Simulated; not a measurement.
Wanted: the native input for a run.

```
Task                : single point
Functional          : LDA
Potentials or basis : all-electron LAPW, scalar-relativistic
Cutoff              : 157 eV (chosen from the basis error)
Basis error allowed : 0.001 eV/atom
k mesh              : 7 × 7 × 7
Occupations         : gaussian, width 0.02 eV
Spin                : no spin polarisation
```

InTe:

```
Te In
1.0
     3.88236    0.00000    0.00000
     0.00000    3.88236    0.00000
     0.00000    0.00000    3.88236
Te In
1 1
Direct
  0.50000 0.50000 0.50000
  0.00000 0.00000 0.00000
```

The cell comes from a database or a generator and needn't be the stable form of this composition.

The input as run:

input.yaml

```yaml
crystal:
  lattice:
    - [3.882356, 0.0, 0.0]
    - [0.0, 3.882356, 0.0]
    - [0.0, 0.0, 3.882356]
  atoms:
    - { symbol: Te, position: [0.5, 0.5, 0.5] }
    - { symbol: In, position: [0.0, 0.0, 0.0] }
kpoints:
  mp_grid: { grid: [7, 7, 7] }
scf:
  occupations: { method: gaussian, width: 0.02 }
hamiltonian:
  xc: lda
  pseudopotentials: { kind: all_electron, lapw: { basis_error: 0.001 } }
output:
  forces: true
  stress: true
  eigenvalues: true
```

Potentials or basis: all-electron LAPW, scalar-relativistic.

Command:

```console
$ dft run input.yaml --threads 1 --pin off --max-ram 3072MiB --backend cpu --events-out ev --progress --plain --runs-dir out
```

Results of the run:

* Pressure: -3.9 GPa
* Band gap on the k mesh: none (metal or under the smearing width)

It took 5.4 s on 1 thread of Intel(R) Xeon(R) Processor @ 2.70GHz, on a shared host, peak memory 0.28 GiB.
